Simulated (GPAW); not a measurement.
**ZrSiTe in GPAW: convergence with k mesh**

ZrSiTe:

```
CELL_PARAMETERS angstrom
3.69000 0.00000 0.00000
0.00000 3.69000 0.00000
0.00000 0.00000 9.56000
ATOMIC_POSITIONS crystal
Te 0.50000 0.00000 0.36000
Te 0.00000 0.50000 0.64000
Zr 0.50000 0.00000 0.77000
Zr 0.00000 0.50000 0.23000
Si 0.50000 0.50000 0.00000
Si 0.00000 0.00000 0.00000
```

| Item | Value |
| --- | --- |
| Program | GPAW 26.7.0 |
| Task | convergence study |
| Functional | PBE |
| Potentials or basis | GPAW PAW data sets (gpaw-data 1.2.1) |
| Cutoff | 600 eV |
| Basis | pw |
| k mesh | 2 × 2 × 1 |
| Occupations | fermi-dirac, width 0.05 eV |
| Spin | no spin polarisation |

These are the settings of the first run; the series varies k mesh, with any setting tied to it.

Hardware: 1 thread of Arm Neoverse V1 (shared host).

Q: The values tried are 2 × 2 × 1, 3 × 3 × 1, 3 × 3 × 2, 4 × 4 × 2, 5 × 5 × 2, 6 × 6 × 2, 7 × 7 × 3, 8 × 8 × 3, 10 × 10 × 4, loosest first. From which on does the energy stay within 1 meV/atom of the tightest run that finished?

A: From 8 × 8 × 3 on.

```tsv
k mesh	energy less the tightest run, at zero smearing (meV/atom)	pressure (GPa)	largest force (eV/Å)	gap on the mesh (eV)	SCF cycles	CPU time (s)	peak memory (GiB)
2 × 2 × 1	309.04	0.92	0.847	0.340	11	15	0.2
3 × 3 × 1	-15.65	0.41	1.386	1.465	11	15	0.2
3 × 3 × 2	22.23	0.60	1.145	0.373	11	25	0.21
4 × 4 × 2	21.32	0.77	1.157	0.242	11	47	0.23
5 × 5 × 2	2.45	0.69	1.135	0.123	11	45	0.23
6 × 6 × 2	5.01	0.64	1.118	0.000	11	72	0.26
7 × 7 × 3	2.70	0.56	1.047	0.000	11	72	0.26
8 × 8 × 3	0.85	0.51	1.008	0.194	11	110	0.3
10 × 10 × 4	0.00	0.52	1.030	0.000	11	220	0.43
```

Against the tightest run, the pressure stays within 0.1 GPa from 7 × 7 × 3 on. Not settled before the last step: the largest force (to 0.005 eV/Å), the gap on the mesh (to 0.01 eV). Meshes of other sizes hit other points, so gaps and Fermi surfaces needn't settle smoothly. The tightest run that finished is the yardstick and may itself not be fully converged.

Caveat, for the tightest run too: forces of over 1 eV/Å show positions far from the minimum, so gaps and moduli don't describe the material at rest. The run has no spin-orbit coupling, so splittings on Te are missing.
